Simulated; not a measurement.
# AgI: uniaxial strain along c

An exercise on one series of results from a longer session: the logs are not shown, and one member is left open.

Method: DFT PBE, scalar-relativistic, plane waves, PAW.

**The starting structure**

It takes space group I-4m2 (No. 119, tetragonal). Conventional cell: a = 4.789 Å, b = 4.789 Å, c = 6.390 Å, α = 90.00°, β = 90.00°, γ = 90.00°. Ag (site symmetry -4m2) is surrounded by 4 I at 2.88 Å. I (site symmetry -4m2) has 4 Ag at 2.88 Å as nearest neighbours.

Coordinates:

```
CELL_PARAMETERS angstrom
-2.39458 2.39458 3.19477
2.39458 -2.39458 3.19477
2.39458 2.39458 -3.19477
ATOMIC_POSITIONS crystal
Ag 0.25000 0.75000 0.50000
I 0.00000 0.00000 0.00000
```

The structure comes from the Materials Project (structure only).

Set-up of the first run:

(A quick probe on a coarse mesh, which set the mesh and smearing, is not shown.)

Contents of input.yaml:

```yaml
crystal:
  lattice:
    - [-2.39458, 2.39458, 3.194773]
    - [2.39458, -2.39458, 3.194773]
    - [2.39458, 2.39458, -3.194773]
  atoms:
    - { symbol: Ag, position: [0.25, 0.75, 0.5] }
    - { symbol: I, position: [0.0, 0.0, 0.0] }
basis:
  ecutwfc: 420
kpoints:
  mp_grid: { grid: [8, 8, 8] }
hamiltonian:
  xc: pbe
scf:
  occupations: { method: gaussian, width: 0.02 }
output:
  forces: true
  stress: true
  eigenvalues: true
relax:
  adjacent_minimum: "off"
  f_tol: 0.005
  max_steps: 80
  cell: { stress_tol: 0.05 }
```

On the command line:

```bash
$ dft run input.yaml --threads 1 --pin off --max-ram 1331MiB --backend cpu --events-out ev --progress --plain --runs-dir out
```

Steps of the session up to this table: Full relaxation; Zero strain; The gap over the whole zone; At -2.0 %; The gap over the whole zone at -2.0 %; Strain +2.0 %; The gap over the whole zone at +2.0 %; Strain -4.0 %; Seeking the band edges at -4.0 %; At +4.0 %; Seeking the band edges at +4.0 %; At -6.0 %; The gap over the whole zone at -6.0 %; At +6.0 %; The gap over the whole zone at +6.0 %.

One table of the session follows, with a row left open; its other results are not shown here.

Lengths are those of the vectors of the cell that was run; stresses in GPa:

```
strain (%)  ΔE (meV/atom)  a (Å)  b (Å)  c (Å)  gap (eV)
      -6.0            3.6  4.809  4.809  6.236      1.27
      -4.0            1.6  4.768  4.768  6.369      1.29
      -2.0              ?      ?      ?      ?         ?
      +0.0            0.0  4.685  4.685  6.634      1.34
      +2.0            0.5  4.644  4.644  6.767      1.33
      +4.0            1.9  4.603  4.603  6.899      1.31
      +6.0            4.4  4.563  4.563  7.032      1.29
```

Q: Estimate the row for strain (%) = -2.0 from the others.

Worked estimate for «ΔE (meV/atom)». A straight line through the neighbours (-4.0, 1.6) and (0.0, 0.0) gives 1.6 + (0.0 − 1.6) × (-2.0 + 4.0) / (0.0 + 4.0) = 0.8; a parabola fitted to 4 rows on both sides gives 0.4.

As computed: ΔE (meV/atom): 0.4; a (Å): 4.726; b (Å): 4.726; c (Å): 6.501; gap (eV): 1.31. In «ΔE (meV/atom)» the line misses by +0.4 and the parabola by 0.0.

ΔE is over the unstrained cell. Stress in GPa, positive in compression, on the Cartesian axes of the input. Gaps are Kohn-Sham gaps over the whole zone.

Caveats from the session: The gap runs from 1.27 eV at -6.0 % through 1.34 to 1.29 eV at +6.0 %.

Run times: 14 of the runs behind this (inputs of 2 to 4 atoms) needed 8.8 to 64 s of wall time each (median 38 s), on one thread (processor not recorded). For example: PBE single point (4 atoms), 8.8 s; PBE cell relaxation (6 runs, 2 to 4 atoms), 46 to 64 s each. The times give a sense of scale, and aren't a controlled comparison. The program was a development build.
